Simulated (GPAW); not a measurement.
Set up this calculation in GPAW 26.7.0, as an ASE script.

| Property | Result |
| --- | --- |
| Task | band structure |
| Functional | PBEsol |
| Potentials or basis | PAW data sets generated in the run's folder for this functional |
| Cutoff | 600 eV |
| Basis | pw |
| k mesh | 6 × 6 × 2 |
| Occupations | fermi-dirac, width 0.05 eV |
| Spin | no spin polarisation |
| Maxiter | 150 |
| Band path | GMKGALHA,LM,KH |
| Band points | 100 |

TaTiTe4:

```
Ta Te Ti
1.0
     3.73631    0.00000    0.00000
    -1.86815    3.23574    0.00000
     0.00000    0.00000   14.13278
Ta Te Ti
1 4 1
Direct
  0.00000 0.00000 0.00000
  0.33333 0.66667 0.12809
  0.33333 0.66667 0.62290
  0.66667 0.33333 0.37710
  0.66667 0.33333 0.87191
  0.00000 0.00000 0.50000
```

The cell comes from a database or a generator and needn't be the stable form of this composition.

One way to write it, as run:

run.py

```python
from ase import Atoms
from ase.dft.bandgap import bandgap
from ase.io import write
from ase.units import GPa
from gpaw import GPAW, PW, setup_paths

setup_paths.insert(0, '.')

atoms = Atoms(['Ta', 'Te', 'Te', 'Te', 'Te', 'Ti'],
              cell=[[3.7363065481, 0.0, 0.0],
                    [-1.868153274, 3.235736387, 0.0],
                    [0.0, 0.0, 14.1327795798]],
              scaled_positions=[[0.0, 0.0, 0.0],
                                [0.3333333333, 0.6666666667, 0.128086],
                                [0.3333333333, 0.6666666667, 0.622899],
                                [0.6666666667, 0.3333333333, 0.377101],
                                [0.6666666667, 0.3333333333, 0.871914],
                                [0.0, 0.0, 0.5]],
              pbc=True)

calc = GPAW(mode=PW(600),
            xc='PBEsol',
            kpts={'size': (6, 6, 2), 'gamma': True},
            occupations={'name': 'fermi-dirac', 'width': 0.05},
            nbands=44,
            convergence={'density': 1e-05, 'energy': 1e-05},
            maxiter=150,
            txt='gpaw.txt')
atoms.calc = calc
energy = atoms.get_potential_energy()
forces = atoms.get_forces()
stress = atoms.get_stress()
calc.write('gs.gpw')
write('result.traj', atoms)
print(f'Energy: {energy:.6f} eV')
print('Forces (eV/A):')
print(forces.round(4))
print('Stress (GPa):', (stress / GPa).round(3))
print('Fermi level:', round(calc.get_fermi_level(), 4), 'eV')
print(f'Gap: {bandgap(calc)[0]:.4f} eV, direct: {bandgap(calc, direct=True)[0]:.4f} eV')

path = atoms.cell.bandpath('GMKGALHA,LM,KH', npoints=100, eps=1e-4)
bs_calc = calc.fixed_density(kpts=path, symmetry='off', nbands=73,
                             convergence={'bands': 'CBM+6.0', 'eigenstates': 1e-6}, txt='bands.txt')
bs = bs_calc.band_structure()
bs.write('bs.json')
print(f'Gap on the path: {bandgap(bs_calc)[0]:.4f} eV')
```

Potentials or basis: PAW data sets generated in the run's folder for this functional, pw.

Command:

```console
$ gpaw-setup -f PBEsol Ta Te Ti
$ OMP_NUM_THREADS=1 python run.py
```

Results of the run:

The pressure is -3.2 GPa and the largest force is 0.280 eV/Å. The band gap along the path is none (metal or under the smearing width).

Caveat: spin-orbit coupling is left out, which moves the levels of the heavy elements; this functional lacks dispersion, which binds the layers, so the pressure and a relaxed spacing across them are unreliable.

Run time: 9 min on 1 thread of Arm Neoverse V2 (shared host), peak memory 1.2 GiB.
